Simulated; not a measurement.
Ru at several levels of theory

One geometry, relaxed with PBE, and single points on it; plane waves with PAW potentials, scalar-relativistic unless the row names spin-orbit coupling. No spin polarisation. Meshes are on the primitive cell of 2 atoms. Gaps are the least over mesh and band path; pressure is positive in compression. Smearing is Gaussian, 0.10 eV.

```yaml
crystal:
  lattice:
    - [2.72003, 0.00000, 0.00000]
    - [-1.36001, 2.35561, 0.00000]
    - [0.00000, 0.00000, 4.29677]
  atoms:
    - { symbol: Ru, position: [0.33333, 0.66667, 0.25000] }
    - { symbol: Ru, position: [0.66667, 0.33333, 0.75000] }
```

```
level cutoff (eV) k mesh gap (eV) pressure (GPa) rough cost with bands (core-min)
  PBE          420  18×18×10         0             0.0                               0.8
```

Q: What do r2SCAN, PBE with spin-orbit coupling, LDA give on the same cell?

A:
```
                       level cutoff (eV) k mesh gap (eV) pressure (GPa) rough cost with bands (core-min)
                      r2SCAN          500  18×18×10         0            -6.5                               1.3
PBE with spin-orbit coupling          420  18×18×10         0             0.1                               1.7
                         LDA          420  18×18×10         0           -16.5                               0.9
```

Hardware used for the timed runs behind this: one thread of AMD EPYC 7R43 (Zen 3). The hosts were shared, and the program was a development build.
